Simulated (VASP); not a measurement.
# CaF2 (Fluorite) (Fm-3m) in VASP: further runs, part 2 of 2

VASP 6.6.1.

## (4) Single point, PBE

File INCAR:

```
  PREC = Accurate
  ENCUT = 450
  EDIFF = 1E-7
  ISMEAR = 0
  SIGMA = 0.02
  LREAL = False
  LASPH = True
  NELM = 60
  ALGO = Normal
  ISIF = 2
  LWAVE = False
  LCHARG = True
  GGA = PE
  LELF = True
  LVHAR = True
```

File KPOINTS:

```
regular mesh
0
Gamma
  4 4 4
```

File POSCAR:

```
CaF2
1.0
    0.0000000000      2.7310000000      2.7310000000
    2.7310000000      0.0000000000      2.7310000000
    2.7310000000      2.7310000000      0.0000000000
Ca F
1 2
Direct
    0.0000000000      0.0000000000      0.0000000000
    0.7500000000      0.7500000000      0.7500000000
    0.2500000000      0.2500000000      0.2500000000
```

Command:

```sh
cat potpaw_PBE.64/Ca_sv_GW/POTCAR potpaw_PBE.64/F_GW/POTCAR > POTCAR
mpirun -np 1 vasp_std > vasp.out
```

It took 6.1 s on 1 thread of Intel Xeon Platinum 8559C (Emerald Rapids), shared host; peak memory 0.15 GiB.

The run converged, but a check on its numbers failed (symmetry, net force, bounds or a known fault of this set-up), so they aren't taken as properties of the crystal.

Caveat: the k mesh is coarse (spacing up to 0.50 Å⁻¹), so the values aren't converged; the cutoff lies under the usual one of these potentials, so the numbers hold a large basis-set error.

## (5) Relaxation of the atoms, PBE (supercell [2, 2, 3], atoms moved at random, drawn with an rms of 0.05 Å)

File INCAR:

```
PREC = Accurate
ENCUT = 520
EDIFF = 1E-5
ISMEAR = 0
SIGMA = 0.05
LREAL = Auto
LASPH = True
NELM = 100
ALGO = Fast
ISIF = 2
LWAVE = False
LCHARG = False
GGA = PE
IBRION = 2
NSW = 15
EDIFFG = -0.01
NSIM = 16
```

File KPOINTS:

```
Automatic mesh
0
Gamma
  3 3 2
```

File POSCAR:

```
CaF2
1.0
    0.0000000000      5.4620000000      5.4620000000
    5.4620000000      0.0000000000      5.4620000000
    8.1930000000      8.1930000000      0.0000000000
Ca F
12 24
Direct
    0.0022150000     -0.0004000000      0.0015320000
    0.0072910000     -0.0048390000      0.3317880000
    0.0040720000     -0.0020690000      0.6660800000
    0.0007720000      0.5022310000     -0.0004100000
    0.0002510000      0.4971010000      0.3325690000
   -0.0023390000      0.5007320000      0.6683710000
    0.5014630000     -0.0014190000     -0.0019170000
    0.5070750000     -0.0015460000      0.3333550000
    0.5017780000     -0.0027380000      0.6585640000
    0.5023430000      0.4988510000     -0.0007800000
    0.4900930000      0.5078330000      0.3358660000
    0.4979870000      0.5056550000      0.6703770000
    0.3723450000      0.3785740000      0.2457350000
    0.3694540000      0.3767940000      0.5825370000
    0.3723330000      0.3771270000      0.9149850000
    0.3734450000      0.8737740000      0.2511670000
    0.3766980000      0.8750640000      0.5854650000
    0.3778790000      0.8693670000      0.9174260000
    0.8721540000      0.3828690000      0.2479730000
    0.8707640000      0.3775120000      0.5815850000
    0.8729030000      0.3717020000      0.9190630000
    0.8773070000      0.8701290000      0.2491930000
    0.8719110000      0.8690330000      0.5881740000
    0.8768470000      0.8715180000      0.9199190000
    0.1299890000      0.1214030000      0.0827620000
    0.1175220000      0.1243390000      0.4203880000
    0.1262070000      0.1280510000      0.7475630000
    0.1167070000      0.6267280000      0.0828900000
    0.1226810000      0.6238020000      0.4207010000
    0.1275130000      0.6250600000      0.7499560000
    0.6230380000      0.1264420000      0.0855810000
    0.6224290000      0.1152080000      0.4222470000
    0.6215570000      0.1206140000      0.7524160000
    0.6246660000      0.6300710000      0.0811710000
    0.6305300000      0.6261650000      0.4154300000
    0.6173850000      0.6242980000      0.7518700000
```

Potentials or basis: VASP PAW PBE potentials, release 64 (Ca_sv, F).

Command:

```sh
cat potpaw_PBE.64/Ca_sv/POTCAR potpaw_PBE.64/F/POTCAR > POTCAR
mpirun -np 1 vasp_std > vasp.out
```

Run time: 24 min. Hardware: 1 × NVIDIA H100 80GB with 1 thread of AMD EPYC 7R13 (Zen 3), shared host; peak memory 3.9 GiB.

Results (log left out):

| Quantity | Value |
| --- | --- |
| Free energy | -207.9671 eV |
| Energy gained by relaxing | 7.0 meV/atom |
| Ionic steps | 13 |
| Pressure after relaxing | 2.4 GPa |
| Largest force after relaxing | 0.006 eV/Å |
| Band gap on the k mesh | 7.28 eV |

Forces in eV/Å, atoms in the order of the input:
```
Ca   0.001 -0.001 -0.003
Ca   0.002 -0.001  0.000
Ca  -0.001  0.000  0.001
Ca   0.000 -0.001 -0.001
Ca  -0.004  0.001 -0.001
Ca   0.000 -0.001  0.003
Ca  -0.001  0.001 -0.003
Ca  -0.001  0.001 -0.002
Ca   0.001  0.000  0.002
Ca   0.002  0.001 -0.002
Ca   0.001  0.002  0.000
Ca  -0.002  0.001  0.002
F   -0.003 -0.002  0.002
F    0.001  0.001 -0.001
F    0.002 -0.002  0.000
F    0.000 -0.001  0.000
F    0.000  0.002 -0.003
F   -0.001  0.000 -0.002
F    0.000 -0.001  0.001
F    0.001 -0.002  0.001
F   -0.002 -0.002  0.001
F   -0.001  0.000  0.001
F    0.000  0.003  0.000
F    0.001 -0.001  0.000
F    0.000 -0.001  0.000
F    0.000  0.003 -0.002
F    0.000 -0.001 -0.002
F    0.003 -0.003  0.004
F   -0.001 -0.001  0.002
F    0.000  0.000  0.002
F    0.000 -0.002 -0.003
F   -0.001  0.000 -0.001
F    0.000  0.004  0.000
F   -0.001  0.001  0.002
F    0.002  0.002 -0.002
F    0.002  0.001  0.003
```

The path:
```
step  energy change (eV)  largest force (eV/Å)  pressure (GPa)
   1              0.0000                1.0717            2.71
   2             -0.1633                0.3667            2.56
   3             -0.2100                0.3093            2.50
   4             -0.2375                0.1206            2.47
   5             -0.2436                0.0877            2.46
   6             -0.2436                0.0933            2.46
   7             -0.2483                0.0620            2.45
   8             -0.2495                0.0548            2.45
   9             -0.2513                0.0292            2.44
  10             -0.2517                0.0277            2.44
  11             -0.2523                0.0180            2.44
  12             -0.2524                0.0109            2.44
  13             -0.2525                0.0058            2.44
```

Final structure:
```
CELL_PARAMETERS angstrom
0.00000 5.46200 5.46200
5.46200 0.00000 5.46200
8.19300 8.19300 0.00000
ATOMIC_POSITIONS crystal
Ca 0.99957 0.99950 0.00032
Ca 0.99937 0.99950 0.33369
Ca 0.99917 0.99956 0.66701
Ca 0.99935 0.49949 0.00041
Ca 0.99916 0.49958 0.33377
Ca 0.99919 0.49944 0.66710
Ca 0.49946 0.99961 0.00031
Ca 0.49934 0.99968 0.33364
Ca 0.49927 0.99951 0.66698
Ca 0.49937 0.49951 0.00036
Ca 0.49926 0.49958 0.33366
Ca 0.49911 0.49956 0.66702
F 0.37435 0.37467 0.25038
F 0.37447 0.37477 0.58349
F 0.37457 0.37458 0.91691
F 0.37444 0.87457 0.25032
F 0.37426 0.87465 0.58362
F 0.37439 0.87458 0.91700
F 0.87422 0.37449 0.25039
F 0.87421 0.37435 0.58377
F 0.87439 0.37452 0.91708
F 0.87460 0.87474 0.25020
F 0.87430 0.87467 0.58362
F 0.87464 0.87472 0.91688
F 0.12463 0.12468 0.08360
F 0.12443 0.12473 0.41688
F 0.12459 0.12474 0.75020
F 0.12442 0.62424 0.08377
F 0.12415 0.62451 0.41714
F 0.12418 0.62451 0.75038
F 0.62459 0.12467 0.08362
F 0.62433 0.12459 0.41701
F 0.62416 0.12457 0.75034
F 0.62443 0.62472 0.08359
F 0.62458 0.62478 0.41684
F 0.62432 0.62448 0.75030
```

Levels at points of the mesh, in eV from the valence-band top:
| k point | band 140 | band 141 | band 142 | band 143 | band 144 | band 145 | band 146 | band 147 | band 148 | band 149 |
| --- | --- | --- | --- | --- | --- | --- | --- | --- | --- | --- |
| (0.00, 0.00, 0.00) | -0.20 | -0.20 | -0.20 | -0.20 | 0.00 | 7.28 | 8.12 | 8.32 | 8.32 | 8.32 |
| (0.00, 0.00, 0.50) | -0.37 | -0.20 | -0.20 | 0.00 | 0.00 | 7.95 | 7.95 | 8.12 | 8.12 | 8.32 |

## (6) Atomic charges, PBE

File INCAR:

```
SYSTEM = CaF2
PREC = Accurate ; ENCUT = 520
EDIFF = 1E-6 ; ISMEAR = 0
SIGMA = 0.02 ; LREAL = .False.
LASPH = .True. ; NELM = 80
ALGO = Normal ; ISIF = 2
LWAVE = .False. ; LCHARG = .True.
GGA = PE ; LORBIT = 11
LELF = .True. ; LVHAR = .True.
```

File KPOINTS:

```
regular mesh
0
Gamma
  8 8 8
  0 0 0
```

File POSCAR:

```
CaF2
1.0
    0.0000000000      2.7310000000      2.7310000000
    2.7310000000      0.0000000000      2.7310000000
    2.7310000000      2.7310000000      0.0000000000
Ca F
1 2
Direct
    0.0000000000      0.0000000000      0.0000000000
    0.7500000000      0.7500000000      0.7500000000
    0.2500000000      0.2500000000      0.2500000000
```

Potentials or basis: VASP PAW PBE potentials, release 64 (Ca_sv, F).

Command:

```sh
cat potpaw_PBE.64/Ca_sv/POTCAR potpaw_PBE.64/F/POTCAR > POTCAR
mpirun -np 1 vasp_std > vasp.out
```

OUTCAR:

```text
SYSTEM = CaF2
   PREC = Accurate
   ENCUT = 520
   EDIFF = 1E-6
   ISMEAR = 0
   LREAL = .False.
   LASPH = .True.
   NELM = 80
   ISIF = 2
   GGA = PE
   LORBIT = 11

 ion  position               nearest neighbor table
   1  0.000  0.000  0.000-   2 2.37   2 2.37   2 2.37   2 2.37   3 2.37   3 2.37   3 2.37   3 2.37

   2  0.750  0.750  0.750-   1 2.37   1 2.37   1 2.37   1 2.37
   3  0.250  0.250  0.250-   1 2.37   1 2.37   1 2.37   1 2.37

  LATTYP: Found a face centered cubic cell.
 ALAT       =     5.4620000000

  Lattice vectors:

 A1 = (   0.0000000000,   2.7310000000,   2.7310000000)
 A2 = (   2.7310000000,   0.0000000000,   2.7310000000)
 A3 = (   2.7310000000,   2.7310000000,   0.0000000000)

Analysis of symmetry for initial positions (statically):
=====================================================================
 Subroutine PRICEL returns:
 Original cell was already a primitive cell.

 Routine SETGRP: Setting up the symmetry group for a
 face centered cubic supercell.

 Subroutine GETGRP returns: Found 48 space group operations
 (whereof 48 operations were pure point group operations)
 out of a pool of 48 trial point group operations.

The static configuration has the point symmetry O_h .

Analysis of symmetry for dynamics (positions and initial velocities):
=====================================================================
 Subroutine PRICEL returns:
 Original cell was already a primitive cell.

 Routine SETGRP: Setting up the symmetry group for a
 face centered cubic supercell.

 Subroutine GETGRP returns: Found 48 space group operations
 (whereof 48 operations were pure point group operations)
 out of a pool of 48 trial point group operations.

The dynamic configuration has the point symmetry O_h .

 Subroutine INISYM returns: Found 48 space group operations
 (whereof 48 operations are pure point group operations),
 and found     1 'primitive' translations
[... 124 lines left out ...]
   AEXX    =    0.0000 exact exchange contribution
   IVDW    =     0    specifies the selected vdW correction
   LEPSILON=     F    determine dielectric tensor
   LRPA    =     F    only Hartree local field effects (RPA)
 non-spin polarized calculation
 Gauss-broadening in eV      SIGMA  =   0.02
  energy-cutoff  :      520.00
  volume of cell :       40.74
 maximum number of plane-waves:      1121
 NGX is ok and might be reduce to    30
   NGX = 15   NGY = 15   NGZ = 15

 number of electron      23.9999987 magnetization

 Free energy of the ion-electron system (eV)
  ---------------------------------------------------
  ext. energy  EPLUGINS =         0.00000000
  ---------------------------------------------------
  free energy    TOTEN  =       -17.32901468 eV

  energy without entropy =      -17.32901468  energy(sigma->0) =      -17.32901468

 E-fermi :  -0.8499     XC(G=0):  -9.6316

 val. band max:       -0.9684047092   @ k =   0.5000   0.5000   0.0000
 cond. band min:       6.3097444128   @ k =   0.0000   0.0000   0.0000
 fundamental gap:      7.2781491219
 Fermi energy:        -0.8499450080

 k-point     1 :       0.0000    0.0000    0.0000
  band No.  band energies     occupation
      1     -36.9937      2.00000
      2     -20.9024      2.00000
      3     -20.1318      2.00000
      4     -17.9328      2.00000
      5     -17.9328      2.00000
      6     -17.9328      2.00000
[... 433 lines left out ...]
      3     -20.7312      2.00000
      4     -17.9995      2.00000
      5     -17.7765      2.00000
      6     -17.5244      2.00000
[... 8 lines left out ...]
     15       8.8837      0.00000
     16       9.3390      0.00000

 [... further k-points ...]

------------------------ aborting loop because EDIFF is reached ----------------------------------------

  FORCE on cell =-STRESS in cart. coord.  units (eV):
  Direction    XX          YY          ZZ          XY          YZ          ZX
  --------------------------------------------------------------------------------------
  -------------------------------------------------------------------------------------
  Total        0.6393477      0.6393477      0.6393477      0.0000000      0.0000000     -0.0000000
  in kB       25.1450554     25.1450554     25.1450554      0.0000000      0.0000000     -0.0000000
  external PRESSURE =      25.1450554 kB  Pullay stress =       0.0000000 kB

 VOLUME and BASIS-vectors are now :
 -----------------------------------------------------------------------------
  energy-cutoff  :      520.00
  volume of cell :       40.74
      direct lattice vectors                 reciprocal lattice vectors
     0.000000000  2.731000000  2.731000000    -0.183083120  0.183083120  0.183083120
     2.731000000  0.000000000  2.731000000     0.183083120 -0.183083120  0.183083120
     2.731000000  2.731000000  0.000000000     0.183083120  0.183083120 -0.183083120

 POSITION                                       TOTAL-FORCE (eV/Angst)
 -----------------------------------------------------------------------------------
      0.00000      0.00000      0.00000        -0.000000     -0.000000      0.000000
      4.09650      4.09650      4.09650         0.000000      0.000000      0.000000
      1.36550      1.36550      1.36550        -0.000000     -0.000000     -0.000000
 -----------------------------------------------------------------------------------
    total drift:                                0.000000     -0.000000      0.000000

  FREE ENERGIE OF THE ION-ELECTRON SYSTEM (eV)
  ---------------------------------------------------
  free  energy   TOTEN  =       -17.3290146827 eV

  energy  without entropy=      -17.3290146827  energy(sigma->0) =      -17.32901468

 total charge

# of ion       s       p       d       tot
------------------------------------------
    1        2.021   5.870   0.216   8.107
    2        1.734   4.391   0.000   6.124
    3        1.734   4.391   0.000   6.124
--------------------------------------------------
tot          5.488  14.652   0.216  20.356
```

stdout:

```text
POSCAR found type information on POSCAR CaF
 POSCAR found :  2 types and       3 ions
 scaLAPACK will be used
 LDA part: xc-table for (Slater+PW92), standard interpolation
 POSCAR, INCAR and KPOINTS ok, starting setup
 FFT: planning ... GRIDC
 FFT: planning ... GRID_SOFT
 FFT: planning ... GRID
 WAVECAR not read
 entering main loop
```

Run time: 20 s. Hardware: 1 thread of Intel Xeon Platinum 8259CL at 2.50GHz (Skylake/Cascade Lake), shared host; peak memory 0.17 GiB.

Results:

| Quantity | Value |
| --- | --- |
| Free energy | -17.3290 eV |
| Pressure | 2.5 GPa |
| Band gap on the k mesh | 7.28 eV, indirect (least direct gap 7.53 eV) |
| Valence electrons inside the program's atomic spheres | Ca 8.11; F 6.12 |

A k mesh can miss the band edges. A hybrid or GW would open this gap; PBE tends to underestimate it.

## (7) The runs side by side

| task | potentials or basis | cell | k mesh | cutoff (eV) | smearing | cell repeated | mesh quality | gap on the mesh (eV) | pressure (GPa) |
| --- | --- | --- | --- | --- | --- | --- | --- | --- | --- |
| single point | VASP PAW PBE potentials, release 64 (Ca_sv_GW, F_GW) | as given | 4 × 4 × 4 | 500 | gaussian 0.02 eV | - | coarse | 7.30 | - |
| relaxation of the atoms | VASP PAW PBE potentials, release 64 (Ca_sv, F) | atoms relaxed from: supercell [2, 2, 3], atoms moved at random, drawn with an rms of 0.05 Å | 3 × 3 × 2 | 520 | gaussian 0.05 eV | 2 × 2 × 3 | not flagged | 7.28 | 2.4 |
| atomic charges | VASP PAW PBE potentials, release 64 (Ca_sv, F) | as given | 8 × 8 × 8 | 520 | gaussian 0.02 eV | - | not flagged | 7.28 | 2.5 |

Alike in all rows: level PBE; no spin polarisation.

Caveats: some runs use coarse meshes; the cutoff is under 1.25 times the usual one of these potentials, so pressure, stress and relaxed cells hold a basis-set (Pulay) error (some runs).

Total energies depend on the potentials used, so only differences within one code and one set of settings carry meaning.
